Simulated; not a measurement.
# K2ZnCl4: a single-point run

The task is a single point on K2ZnCl4 that gives the gradients at the nuclei.

A COD entry behind a cell of this session may itself be a prediction, so a difference from it is no test against experiment.

Computed with an electronic-structure code (DFT, PBE, plane-wave PAW, default files, scalar-relativistic, unless a step's input says otherwise).

### Step 1. The system as given

Symmetry: Pnma, No. 62, orthorhombic system. Conventional cell: a = 9.046 Å, b = 6.882 Å, c = 12.579 Å, α = 90.00°, β = 90.00°, γ = 90.00°. K (site symmetry m) has 8 Cl at 3.14 to 3.59 Å as nearest neighbours. Around K (site symmetry m) lie 7 Cl at 3.18 to 3.29 Å. Zn (site symmetry m) has 4 Cl at 2.23 to 2.26 Å as nearest neighbours. Around Cl (site symmetry 1) lie 1 Zn at 2.23 Å and 2 K at 3.18 to 3.26 Å. Cl (site symmetry m) is surrounded by 1 Zn at 2.26 Å and 1 K at 3.14 Å. Around Cl (site symmetry m) lie 1 Zn at 2.24 Å and 2 K at 3.20 to 3.23 Å.

Structure file:

```cif
data_structure
_symmetry_space_group_name_H-M 'P 1'
_symmetry_Int_Tables_number 1
_cell_length_a 9.0460
_cell_length_b 6.8820
_cell_length_c 12.5790
_cell_angle_alpha 90.000
_cell_angle_beta 90.000
_cell_angle_gamma 90.000
_cell_volume 783.10
loop_
_atom_site_label
_atom_site_type_symbol
_atom_site_fract_x
_atom_site_fract_y
_atom_site_fract_z
_atom_site_occupancy
K1 K 0.63030 0.75000 0.58270 1
K2 K 0.36970 0.25000 0.41730 1
K3 K 0.13030 0.75000 0.91730 1
K4 K 0.86970 0.25000 0.08270 1
K5 K 0.48240 0.75000 0.18220 1
K6 K 0.51760 0.25000 0.81780 1
K7 K 0.98240 0.75000 0.31780 1
K8 K 0.01760 0.25000 0.68220 1
Zn1 Zn 0.22730 0.75000 0.57350 1
Zn2 Zn 0.77270 0.25000 0.42650 1
Zn3 Zn 0.72730 0.75000 0.92650 1
Zn4 Zn 0.27270 0.25000 0.07350 1
Cl1 Cl 0.32630 0.01130 0.65050 1
Cl2 Cl 0.67370 0.51130 0.34950 1
Cl3 Cl 0.82630 0.48870 0.84950 1
Cl4 Cl 0.17370 0.98870 0.15050 1
Cl5 Cl 0.67370 0.98870 0.34950 1
Cl6 Cl 0.32630 0.48870 0.65050 1
Cl7 Cl 0.17370 0.51130 0.15050 1
Cl8 Cl 0.82630 0.01130 0.84950 1
Cl9 Cl 0.97720 0.75000 0.57970 1
Cl10 Cl 0.02280 0.25000 0.42030 1
Cl11 Cl 0.47720 0.75000 0.92030 1
Cl12 Cl 0.52280 0.25000 0.07970 1
Cl13 Cl 0.31660 0.75000 0.40730 1
Cl14 Cl 0.68340 0.25000 0.59270 1
Cl15 Cl 0.81660 0.75000 0.09270 1
Cl16 Cl 0.18340 0.25000 0.90730 1
```

### Step 2. The run

File input.yaml:

```yaml
crystal:
  lattice:
    - [9.046, 0.0, 0.0]
    - [0.0, 6.882, 0.0]
    - [0.0, 0.0, 12.579]
  atoms:
    - { symbol: K, position: [0.6303, 0.75, 0.5827] }
    - { symbol: K, position: [0.3697, 0.25, 0.4173] }
    - { symbol: K, position: [0.1303, 0.75, 0.9173] }
    - { symbol: K, position: [0.8697, 0.25, 0.0827] }
    - { symbol: K, position: [0.4824, 0.75, 0.1822] }
    - { symbol: K, position: [0.5176, 0.25, 0.8178] }
    - { symbol: K, position: [0.9824, 0.75, 0.3178] }
    - { symbol: K, position: [0.0176, 0.25, 0.6822] }
    - { symbol: Zn, position: [0.2273, 0.75, 0.5735] }
    - { symbol: Zn, position: [0.7727, 0.25, 0.4265] }
    - { symbol: Zn, position: [0.7273, 0.75, 0.9265] }
    - { symbol: Zn, position: [0.2727, 0.25, 0.0735] }
    - { symbol: Cl, position: [0.3263, 0.0113, 0.6505] }
    - { symbol: Cl, position: [0.6737, 0.5113, 0.3495] }
    - { symbol: Cl, position: [0.8263, 0.4887, 0.8495] }
    - { symbol: Cl, position: [0.1737, 0.9887, 0.1505] }
    - { symbol: Cl, position: [0.6737, 0.9887, 0.3495] }
    - { symbol: Cl, position: [0.3263, 0.4887, 0.6505] }
    - { symbol: Cl, position: [0.1737, 0.5113, 0.1505] }
    - { symbol: Cl, position: [0.8263, 0.0113, 0.8495] }
    - { symbol: Cl, position: [0.9772, 0.75, 0.5797] }
    - { symbol: Cl, position: [0.0228, 0.25, 0.4203] }
    - { symbol: Cl, position: [0.4772, 0.75, 0.9203] }
    - { symbol: Cl, position: [0.5228, 0.25, 0.0797] }
    - { symbol: Cl, position: [0.3166, 0.75, 0.4073] }
    - { symbol: Cl, position: [0.6834, 0.25, 0.5927] }
    - { symbol: Cl, position: [0.8166, 0.75, 0.0927] }
    - { symbol: Cl, position: [0.1834, 0.25, 0.9073] }
kpoints:
  mp_grid: { grid: [1, 1, 1] }
scf:
  occupations: { method: fermi_dirac, width: 0.02 }
  max_iter: 50
hamiltonian:
  xc: pbe
  pseudopotentials: { kind: paw }
output:
  forces: true
  stress: true
  populations: true
  efg:
    quadrupole_moments_barn: { K: 0.0603, Zn: 0.122, Cl: -0.08112 }
    contact_densities: true
```

The run is started by

```
dft run input.yaml --threads 1 --pin off --max-ram 3072MiB --backend cpu --events-out ev --progress --plain --runs-dir out
```

**Question.** How will this run end, and is anything wrong with its input?

This run ends as converged. Convergence says nothing about whether the input makes sense.

The suspect setting: kpoints.mp_grid.grid is [1, 1, 1]. One k-point can't sample the Brillouin zone of so small a cell.

The test: set kpoints.mp_grid.grid to [3, 4, 3].

Of two timed runs behind this (inputs of 28 atoms), the shorter took 13 s of wall time and the longer 2.1 min, on one thread of Arm Neoverse V2. The hosts were shared, and the program was a development build.
